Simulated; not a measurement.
# TiSe2: stress in a strained cell

Aim: deform TiSe2 (equal xx and yy strain of +1 %) and compute stress, forces and field gradients with LAPW, PAW and all-electron datasets made for the crystal.

A COD entry behind a cell of this session may itself be a prediction, so a difference from it is no test against experiment.

Computed with an electronic-structure code (DFT PBEsol, scalar-relativistic, unless a step's input says otherwise).

## Step 1: The system as given

It takes space group P-3m1 (No. 164, trigonal). The conventional cell has a = 3.536 Å, b = 3.536 Å, c = 6.004 Å, α = 90.00°, β = 90.00°, γ = 120.00°. Around Ti (site symmetry -3m) lie 6 Se at 2.55 Å. Se (site symmetry 3m) is surrounded by 3 Ti at 2.55 Å.

As a file:

```xyz
3
Lattice="3.5360 0.0000 0.0000 -1.7680 3.0623 0.0000 0.0000 0.0000 6.0040" Properties=species:S:1:pos:R:3 pbc="T T T"
Ti    0.0000    0.0000    0.0000
Se    0.0000    2.0415    1.5322
Se    1.7680    1.0208    4.4718
```

Atoms are numbered in the order of the input: Ti1, Se2, Se3.

## Step 2: The deformed structure

Space group P-3m1 before, P-3m1 after.

## Step 3: All-electron LAPW

Contents of input.yaml:

```yaml
crystal:
  lattice:
    - [3.5713618247, 0.0, 0.0]
    - [-1.7856809123, 3.0928900663, 0.0]
    - [0.0, 0.0, 6.004]
  atoms:
    - { symbol: Ti, position: [0.0, 0.0, 0.0] }
    - { symbol: Se, position: [0.3333333333, 0.6666666667, 0.2552] }
    - { symbol: Se, position: [0.6666666667, 0.3333333333, 0.7448] }
kpoints:
  mp_grid: { grid: [12, 12, 6] }
  band_path:
    path:
      - [0.0, 0.0, 0.0]
      - [0.5, 0.0, 0.0]
      - [0.3333333333, 0.3333333333, 0.0]
      - [0.0, 0.0, 0.0]
      - [0.0, 0.0, 0.5]
      - [0.5, 0.0, 0.5]
      - [0.3333333333, 0.3333333333, 0.5]
      - [0.0, 0.0, 0.5]
      - [0.5, 0.0, 0.5]
    npoints: 5
scf:
  occupations: { method: fermi_dirac, width: 0.03 }
hamiltonian:
  xc: pbesol
  pseudopotentials: { kind: all_electron, lapw: { basis_error: 0.001 } }
output:
  forces: true
  stress: true
  eigenvalues: true
```

Launch:

```
> dft run input.yaml --threads 1 --pin off --max-ram 6144MiB --backend cpu --events-out ev --progress --plain --runs-dir out
```

The program printed, cut to the lines that bear on the results:

```text
LAPW: plane waves up to 8.347 Å⁻¹, error target 1.0e-3 eV per atom; small_component_spin mean_spin; Ti in spheres of 1.291 Å, 12 of its electrons in bands, Dirac shells []; Se in spheres of 1.278 Å, 24 of its electrons in bands, Dirac shells []
[...]
Pseudopotentials: kind: all_electron
Pseudopotential: Ti, LAPW, valence charge 12, Koelling and Harmon's equation, gaussian nucleus
Pseudopotential: Se, LAPW, valence charge 24, Koelling and Harmon's equation, gaussian nucleus
Functional definition: PBEsol
[...]
Crystal: 3 atoms, lattice volume = 66.319 Å³
Basis set: ecut = 265.46544421451205 eV, 651 PW (Γ), exchange–correlation at level 2
Bands: 36, of which v1, the nominal top of the filled ones, is band 30 counted from 1 (29 counted from 0)
Symmetry: 12 space group operations
Space group: P-3m1 (ITA 164), of the structure as read, at distance tolerance 4.0e-5 Å
k-points: 100 of 864
[...]
SCF iter   1: F=—  HF=-155373.024146 eV  |F-HF|=—  |Δ(HF+E_count)|=         —  Δρ=3.31e-2  dr2=9.58e-1  ethr=1.59e-3  ⟨swp⟩=2.0  Hψ=23437  notcnv=0
[...]
the basis was enlarged: its passes take 177.2 KiB over the memory plan, 1 of 1 planned eigensolver slots
[...]
SCF iter   9: F=-155372.579806 eV  HF=-155372.579806 eV  |F-HF|=1.75e-10  |Δ(HF+E_count)|=   3.12e-8  Δρ=1.10e-6  dr2=9.03e-10  ethr=1.37e-10  ⟨swp⟩=2.0  Hψ=10919  notcnv=0
[...]
NSCF: frozen V_eff on 41 k-points
SCF converged after 9 iterations
Free energy (F): -155372.579806 eV
[...]
E sigma→0 (E₀):  -155372.578797 eV
Entropy (-TS):   -0.002019 eV (-0.673 meV/atom)
Fermi energy:    9.782608 eV
[...]
--- Forces (eV/Å), atoms counted from 1 ---
  atom   1  Ti     0.00000000     0.00000000     0.00000000
  atom   2  Se    -0.00000000     0.00000000    -0.24612240
  atom   3  Se     0.00000000    -0.00000000     0.24612240
[...]
--- Stress (GPa, compression-positive) ---
       -4.408191      -0.000000       0.000000
        0.000000      -4.408191       0.000000
        0.000000       0.000000      -2.479778
  P = ⅓ Tr σ = -3.7654 GPa (-37.654 kbar)
--- Band table (eV; the first three rows and the last of 100) ---
[...]
```

It took 74 s on 1 thread of Arm Neoverse V1, shared host; peak memory 0.66 GiB.

Read from it: pressure -3.77 GPa; no gap; largest force 0.246 eV/Å.

## Step 4: PAW on the default files

Contents of input.yaml:

```yaml
crystal:
  lattice:
    - [3.5713618247, 0.0, 0.0]
    - [-1.7856809123, 3.0928900663, 0.0]
    - [0.0, 0.0, 6.004]
  atoms:
    - { symbol: Ti, position: [0.0, 0.0, 0.0] }
    - { symbol: Se, position: [0.3333333333, 0.6666666667, 0.2552] }
    - { symbol: Se, position: [0.6666666667, 0.3333333333, 0.7448] }
kpoints:
  mp_grid: { grid: [12, 12, 6] }
scf:
  occupations: { method: fermi_dirac, width: 0.03 }
hamiltonian:
  xc: pbesol
  pseudopotentials: { kind: paw }
output:
  forces: true
  stress: true
  eigenvalues: true
  efg: { contact_densities: true }
```

Launch:

```
> dft run input.yaml --threads 1 --pin off --max-ram 6144MiB --backend cpu --events-out ev --progress --plain --runs-dir out
```

The program printed, cut to the lines that bear on the results:

```text
[...]
Pseudopotentials: kind: paw
Pseudopotential: Ti, paw, valence charge 12, recommended cutoff 420 eV (normal)
Pseudopotential: Se, paw, valence charge 16, recommended cutoff 420 eV (normal)
Functional definition: PBEsol
[...]
Crystal: 3 atoms, lattice volume = 66.319 Å³
Basis set: ecut = 420 eV, 1287 PW (Γ), exchange–correlation on 48×48×90 points (8 copies of the dense FFT grid, shifted against one another)
Bands: 27, of which v1, the nominal top of the filled ones, is band 22 counted from 1 (21 counted from 0)
Symmetry: 12 space group operations
Space group: P-3m1 (ITA 164), of the structure as read, at distance tolerance 4.0e-5 Å
k-points: 100 of 864
[...]
SCF iter   1: F=—  HF=-13325.699649 eV  |F-HF|=—  |Δ(HF+E_count)|=         —  Δρ=5.16e-3  dr2=2.40e-2  ethr=1.77e-3  ⟨swp⟩=5.9  Hψ=10291  notcnv=0
[...]
  atom   2  Se    -0.00000000     0.00000000    -0.24583441
  atom   3  Se     0.00000000    -0.00000000     0.24583441
[...]
--- Stress (GPa, compression-positive) ---
       -4.405437       0.000000      -0.000000
       -0.000000      -4.405437       0.000000
       -0.000000       0.000000      -2.479231
  P = ⅓ Tr σ = -3.7634 GPa (-37.634 kbar)
--- PAW observables at the nuclei: V_zz in 10²¹ V/m², potentials from the cell's mean, atoms counted from 1 ---
  atom   1  Ti V_zz =    -2.365762   η = 0.0000   by run symmetry: allowed
            electrostatic potential = -2526.050204 V   contact ρ = 56638.344606 e/Å³
  atom   2  Se V_zz =    -2.208886   η = 0.0000   by run symmetry: allowed
            electrostatic potential = -4710.792571 V   contact ρ = 262401.702302 e/Å³
  atom   3  Se V_zz =    -2.208886   η = 0.0000   by run symmetry: allowed
            electrostatic potential = -4710.792571 V   contact ρ = 262401.702302 e/Å³
--- Band table (eV; the first three rows and the last of 100) ---
[... band rows left out ...]
[...]
```

It took 12 s on 1 thread of Arm Neoverse V1, shared host; peak memory 0.47 GiB.

Read from it: pressure -3.76 GPa; no gap; largest force 0.246 eV/Å; Vzz Ti1 -2.37 (η = 0.00), Se2 -2.21 (η = 0.00) (10²¹ V/m²).

## Step 5: All-electron PAW on datasets made for the crystal

input.yaml, as its differences from that of step 4:

```diff
@@ -15,3 +15,3 @@
   xc: pbesol
-  pseudopotentials: { kind: paw }
+  pseudopotentials: { kind: all_electron, datasets: crystal }
 output:
```

Launch:

```
> dft run input.yaml --threads 1 --pin off --max-ram 6144MiB --backend cpu --events-out ev --progress --plain --runs-dir out
```

The program printed, cut to the lines that bear on the results:

```text
[...]
Pseudopotentials: kind: all_electron
Pseudopotential: Ti, paw, valence charge 12, recommended cutoff 220 eV (normal), Koelling and Harmon's equation, gaussian nucleus
Pseudopotential: Se, paw, valence charge 16, recommended cutoff 220 eV (normal), Koelling and Harmon's equation, gaussian nucleus
Functional definition: PBEsol
[...]
Crystal: 3 atoms, lattice volume = 66.319 Å³
Basis set: ecut = 220 eV, 501 PW (Γ), exchange–correlation on 40×40×72 points (8 copies of the dense FFT grid, shifted against one another)
Bands: 12, of which v1, the nominal top of the filled ones, is band 8 counted from 1 (7 counted from 0)
Symmetry: 12 space group operations
Space group: P-3m1 (ITA 164), of the structure as read, at distance tolerance 4.0e-5 Å
k-points: 100 of 864
[...]
--- Stress (GPa, compression-positive) ---
       -4.411921      -0.000000      -0.000000
       -0.000000      -4.411921       0.000000
       -0.000000       0.000000      -2.483288
  P = ⅓ Tr σ = -3.7690 GPa (-37.690 kbar)
  It holds what live shells' own plane waves past their cutoff add
--- PAW observables at the nuclei: V_zz in 10²¹ V/m², potentials from the cell's mean, atoms counted from 1 ---
  atom   1  Ti V_zz =    -2.348237   η = 0.0000   by run symmetry: allowed
            electrostatic potential = -2524.590377 V   contact ρ = 56685.308637 e/Å³
  atom   2  Se V_zz =    -2.242251   η = 0.0000   by run symmetry: allowed
            electrostatic potential = -4709.142830 V   contact ρ = 262469.678600 e/Å³
  atom   3  Se V_zz =    -2.242251   η = 0.0000   by run symmetry: allowed
            electrostatic potential = -4709.142830 V   contact ρ = 262469.678600 e/Å³
--- Band table (eV; the first three rows and the last of 100) ---
  k-point 0: bands = ["-4.0745", "-2.6618", "4.5156", "7.4753", "7.4753", "10.0211", "10.2054", "10.2054", "10.2106", "10.2106"]
[...]
```

Run time: 28 s. Hardware: 1 thread of Arm Neoverse V1, shared host; peak memory 0.72 GiB.

In short: pressure -3.77 GPa; no gap; largest force 0.246 eV/Å; Vzz Ti1 -2.35 (η = 0.00), Se2 -2.24 (η = 0.00) (10²¹ V/m²).

## Step 6: Stress and forces compared

Stress (GPa, compression positive):

| method | xx | yy | zz | yz | xz | xy |
| --- | --- | --- | --- | --- | --- | --- |
| LAPW | -4.41 | -4.41 | -2.48 | 0.00 | 0.00 | 0.00 |
| PAW | -4.41 | -4.41 | -2.48 | 0.00 | 0.00 | 0.00 |
| crystal datasets | -4.41 | -4.41 | -2.48 | 0.00 | 0.00 | 0.00 |

Forces (eV/Å):

| atom | LAPW x | LAPW y | LAPW z | PAW x | PAW y | PAW z | crystal datasets x | crystal datasets y | crystal datasets z |
| --- | --- | --- | --- | --- | --- | --- | --- | --- | --- |
| Ti1 | 0.000 | 0.000 | 0.000 | 0.000 | 0.000 | 0.000 | 0.000 | 0.000 | 0.000 |
| Se2 | 0.000 | 0.000 | -0.246 | 0.000 | 0.000 | -0.246 | 0.000 | 0.000 | -0.246 |
| Se3 | 0.000 | 0.000 | 0.246 | 0.000 | 0.000 | 0.246 | 0.000 | 0.000 | 0.246 |

```
          method  pressure (GPa)  largest force (eV/Å)  Vzz Ti1 (10²¹ V/m²)  Vzz Se2 (10²¹ V/m²)  SCF cycles, all passes
            LAPW           -3.77                 0.246                    –                    –                       9
             PAW           -3.76                 0.246                -2.37                -2.21                       6
crystal datasets           -3.77                 0.246                -2.35                -2.24                      11
```

## Step 7: Summary of results

| quantity | value |
| --- | --- |
| pressure | LAPW -3.77, PAW -3.76, crystal datasets -3.77 GPa |
| largest shear or deviatoric stress (LAPW) | 1.29 GPa |

**Reading.** The largest part of the stress beyond the pressure is 1.29 GPa in size, in the zz component; the atoms are carried along and not relaxed. No run of the undeformed cell stands beside it, so the pressure holds what the given cell had before the change. PAW: stress within 0.01 GPa of LAPW, forces within 1 meV/Å. Crystal datasets: stress within 0.01 GPa of LAPW, forces within 1 meV/Å.
